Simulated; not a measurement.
## Ni$_{3}$Sb

```
Ni Sb
1.0
     0.00000    2.93205    2.93205
     2.93205    0.00000    2.93205
     2.93205    2.93205    0.00000
Ni Sb
3 1
Direct
  0.50000 0.50000 0.50000
  0.25000 0.25000 0.25000
  0.75000 0.75000 0.75000
  0.00000 0.00000 0.00000
```

Atoms are numbered in the order listed.

Structure from Materials Project entry mp-10260 (possibly hypothetical), not relaxed further.

Spin polarisation is left out, and whether a magnetic state lies lower isn't shown here.

Spin–orbit coupling is left out, though it moves levels of the heavy atoms by tenths of an eV or more.

Levels of theory: DFT, PBE, all-electron LAPW, scalar-relativistic; DFT, PBE, PAW with the program's default frozen-core files, scalar-relativistic.

For LAPW: a Γ-centred 11×11×11 k mesh, Fermi–Dirac smearing of 0.05 eV, basis error target 1 meV/atom, no spin polarisation. PAW takes a cutoff of 420 eV at this cell. The runs share mesh, smearing and spin set-up. Values come from LAPW unless marked.

```yaml
Löwdin_charges_with_0.69_e_of_the_cell_spilling_out_of_the_atomic_basis_so_their_sizes_and_signs_hang_on_that_basis: Ni1 0.27, Ni2 0.35, Sb4 -0.28 e
Volume_per_atom: 85.1 bohr³
```

(1) Band gap: what does the calculation give?

(2) Pressure at this cell: what does the calculation give?

(3) Give the computed value. Density of states at the Fermi level (0.2 eV bin).

(4) Predict this quantity. Bader charges (from the PAW run).

Answers

(1) none: with an odd electron count and no spin polarisation the bands can't all be full, a metal in this set-up (spin order or a larger cell could open a gap).

(2) 6.65 GPa.

(3) 2.63 states/eV per cell.

(4) Ni1 -0.03, Ni2 -0.15, Sb4 +0.32 e.

Timing: of two timed runs behind this (inputs of 4 atoms), the shorter took 51 s of wall time and the longer 2.1 min, on one thread (processor not recorded). Launch command: `dft run input.yaml --threads 1 --pin off --max-ram 3072MiB --backend cpu --events-out ev --progress --plain --runs-dir out`. The program was a development build.
